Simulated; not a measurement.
## YSe: levels along high-symmetry lines

```
Y Se
1.0
     0.00000    2.87838    2.87838
     2.87838    0.00000    2.87838
     2.87838    2.87838    0.00000
Y Se
1 1
Direct
  0.50000 0.50000 0.50000
  0.00000 0.00000 0.00000
```

Atoms are numbered in the order listed.

Structure from Materials Project entry mp-2637 (possibly hypothetical), not relaxed further.

Spin polarisation is left out, and whether a magnetic state lies lower isn't shown here.

Level of theory: DFT, r2SCAN, all-electron LAPW, scalar-relativistic.

Sampling and basis: a Γ-centred 11×11×11 k mesh, Fermi–Dirac smearing of 0.03 eV, basis error target 0.5 meV/atom, no spin polarisation.

Points in fractions of the reciprocal vectors of this cell: Γ (0, 0, 0), X (0.5, 0, 0.5), U (0.625, 0.25, 0.625), K (0.375, 0.375, 0.75), L (0.5, 0.5, 0.5), W (0.5, 0.25, 0.75). The path joins them by straight lines in the order Γ–X–U–K–Γ–L–W–X; legs that retrace an earlier one aren't tabulated. Energies are in eV from the Fermi level.

**Question.** Metal or insulator at this level of theory?

**Answer.** No gap opens: metallic or semimetallic.

**Question.** Tabulate bands 24 to 29, counted from the lowest band of the run, along the path.

**Answer.** 
| k (1/Å) | point | band 24 | band 25 | band 26 | band 27 | band 28 | band 29 |
| --- | --- | --- | --- | --- | --- | --- | --- |
| 0.00 | Γ | -3.49 | -3.49 | -0.19 | -0.19 | -0.19 | 0.61 |
| 0.22 |  | -3.69 | -3.69 | -0.46 | 0.32 | 0.32 | 0.70 |
| 0.44 |  | -4.02 | -4.02 | -1.04 | 0.95 | 1.45 | 1.47 |
| 0.65 |  | -4.25 | -4.25 | -1.61 | 1.29 | 2.09 | 2.62 |
| 0.87 |  | -4.34 | -4.34 | -2.00 | 1.59 | 2.73 | 3.15 |
| 1.09 | X | -4.36 | -4.36 | -2.14 | 1.72 | 2.81 | 3.22 |
| 1.17 |  | -4.47 | -4.39 | -2.04 | 1.79 | 2.89 | 3.19 |
| 1.25 |  | -4.73 | -4.47 | -1.77 | 2.00 | 3.10 | 3.12 |
| 1.32 |  | -5.08 | -4.59 | -1.41 | 2.33 | 3.01 | 3.05 |
| 1.40 |  | -5.44 | -4.73 | -0.99 | 2.77 | 2.85 | 2.91 |
| 1.48 | U | -5.75 | -4.87 | -0.52 | 2.65 | 2.72 | 3.02 |
| 1.61 |  | -5.65 | -5.01 | -0.11 | 2.07 | 2.86 | 3.02 |
| 1.74 |  | -5.52 | -5.19 | 0.54 | 1.31 | 2.86 | 3.14 |
| 1.88 |  | -5.52 | -5.19 | 0.54 | 1.31 | 2.86 | 3.14 |
| 2.01 |  | -5.65 | -5.01 | -0.11 | 2.07 | 2.86 | 3.02 |
| 2.15 | K | -5.75 | -4.87 | -0.52 | 2.65 | 2.72 | 3.02 |
| 2.38 |  | -5.43 | -5.17 | 1.16 | 1.90 | 1.97 | 2.45 |
| 2.61 |  | -5.13 | -4.94 | 1.09 | 1.10 | 1.77 | 2.50 |
| 2.84 |  | -4.68 | -4.32 | 0.39 | 0.41 | 1.20 | 1.34 |
| 3.07 |  | -3.95 | -3.74 | -0.05 | -0.03 | 0.28 | 0.83 |
| 3.30 | Γ | -3.49 | -3.49 | -0.19 | -0.19 | -0.19 | 0.61 |
| 3.49 |  | -3.77 | -3.77 | -0.07 | 0.00 | 0.00 | 1.06 |
| 3.68 |  | -4.32 | -4.32 | 0.13 | 0.47 | 0.47 | 2.16 |
| 3.87 |  | -4.84 | -4.84 | 0.50 | 1.17 | 1.17 | 3.55 |
| 4.06 |  | -5.18 | -5.18 | 1.15 | 1.94 | 1.94 | 3.30 |
| 4.25 | L | -5.30 | -5.30 | 1.86 | 2.36 | 2.36 | 2.45 |
| 4.40 |  | -5.32 | -5.27 | 1.54 | 2.18 | 2.45 | 2.83 |
| 4.56 |  | -5.38 | -5.21 | 1.20 | 1.66 | 2.62 | 3.42 |
| 4.71 |  | -5.45 | -5.18 | 0.99 | 1.17 | 2.85 | 3.41 |
| 4.87 |  | -5.50 | -5.27 | 0.88 | 0.90 | 2.75 | 3.13 |
| 5.02 | W | -5.51 | -5.51 | 0.85 | 0.85 | 2.46 | 3.01 |
| 5.13 |  | -5.49 | -5.30 | 0.03 | 1.65 | 2.39 | 3.07 |
| 5.24 |  | -5.21 | -5.03 | -0.75 | 2.25 | 2.34 | 3.20 |
| 5.35 |  | -4.84 | -4.74 | -1.43 | 2.07 | 2.85 | 3.22 |
| 5.46 |  | -4.51 | -4.48 | -1.94 | 1.84 | 2.98 | 3.13 |
| 5.57 | X | -4.36 | -4.36 | -2.14 | 1.72 | 2.81 | 3.22 |

The run behind this (2 atoms in its input) took 17 s of wall time on one thread (processor not recorded). The program was a development build.
